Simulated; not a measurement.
## HfS3: zone-centre modes

The calculation used an electronic-structure code, DFT PBE+D3(BJ), scalar-relativistic, plane waves, PAW. Settings: plane waves to 420 eV, k-mesh 6×8×4 (Γ-centred), Gaussian smearing 0.05 eV. Spin–orbit coupling is left out, which can shift energies with elements as heavy as these. No spin polarisation.

Zero of the scan (relaxed at this level; it needn't be the usual structure):

```
CELL_PARAMETERS angstrom
5.05473 0.00000 0.02462
0.00000 3.58012 0.00000
-1.14368 0.00000 8.82536
ATOMIC_POSITIONS crystal
Hf 0.28384 0.75000 0.65642
Hf 0.71616 0.25000 0.34358
S 0.88155 0.75000 0.16600
S 0.11845 0.25000 0.83400
S 0.23788 0.25000 0.44535
S 0.76212 0.75000 0.55465
S 0.53216 0.25000 0.82989
S 0.46784 0.75000 0.17011
```

Harmonic modes by finite displacements of 0.02 Å, without the LO–TO term.

Q: At this geometry, is the structure stable against these modes?

A: Yes: no mode is imaginary beyond 10 cm⁻¹, and only the three translations lie near zero.

Q: List the wavenumbers in cm⁻¹.

A: 0, 0, 0, 72, 79, 91, 101, 117, 124, 126, 211, 215, 222, 229, 239, 253, 254, 260, 271, 317, 335, 335, 502, 505.

Cost: 1 run of about 17 core-minutes, on Intel Xeon Platinum 8375C (Ice Lake) (shared hosts).